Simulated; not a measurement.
Does relaxation matter for the field gradients of K2CaC2O6?

Start: a COD entry, atoms as given.

Space group R-3m:H (No. 166); a = 5.3870, c = 18.1600 Å, γ = 120.00°.

| site | Wyckoff | site symmetry | x | y | z |
| --- | --- | --- | --- | --- | --- |
| K | 6c | 3m | 0.0000 | 0.0000 | 0.2091 |
| Ca | 3a | -3m | 0.0000 | 0.0000 | 0.0000 |
| C | 6c | 3m | 0.0000 | 0.0000 | 0.5894 |
| O | 18h | .m | 0.1376 | 0.8624 | 0.5874 |

One atom of each set is listed; the run and its k-mesh use a cell of 11 atoms with edges of 6.81, 6.81, 6.81 Å.

Method: Kohn–Sham DFT, PBE, plane waves and PAW, scalar-relativistic, 420 eV cutoff, Γ-centred 5×5×5 k-points, Fermi–Dirac smearing 0.02 eV.

The largest force at the start is 0.83 eV/Å. Relaxing the ions at fixed cell moves them by 0.028 Å at most (atom 4, C) and 0.015 Å rms.

```
site  moved (Å)  first shell before   first shell after  V_zz before (10²¹ V/m²)  η before
   K      0.004  9 O at 2.83–2.98 Å  9 O at 2.83–2.98 Å                     2.21      0.00
  Ca      0.000       6 O at 2.33 Å       6 O at 2.32 Å                   -0.029      0.00
   C      0.028       3 O at 1.28 Å       3 O at 1.30 Å                     2.64      0.00
   O      0.011       1 C at 1.28 Å       1 C at 1.30 Å                   -11.80      0.99
```

**Question.** What are V_zz and η after the relaxation?

**Answer.** 

| site | V_zz after | η after | change of V_zz |
| --- | --- | --- | --- |
| K | 2.18 | 0.00 | -0.03 |
| Ca | -0.11 | 0.00 | -0.09 |
| C | 2.59 | 0.00 | -0.05 |
| O | 12.04 | 0.98 | – |

The largest change of V_zz along a kept axis is on Ca, from -0.029 to -0.11. The whole tensor moves most on O, by 0.83 along its most changed direction. In per cent, |V_zz| changes by -2 on K, -2 on C (all sites that start above 0.5, bar those whose gradient vanishes or changes sign or whose main axis turns by over 40°). On O the largest principal value lies along another axis in the second run, so the two V_zz can't be compared directly.

Before: At this cell the principal stresses reach 5 GPa in size with PBE, which can matter for small gradients.

Of two timed runs behind this (inputs of 11 atoms), the shorter needed 13 s of wall time and the longer 52 s, on one thread of Arm Neoverse V1. Launch command: `dft run input.yaml --threads 1 --pin off --max-ram 2560MiB --backend cpu --events-out ev --progress --plain --runs-dir out`. The hosts were shared, and the program was a development build.
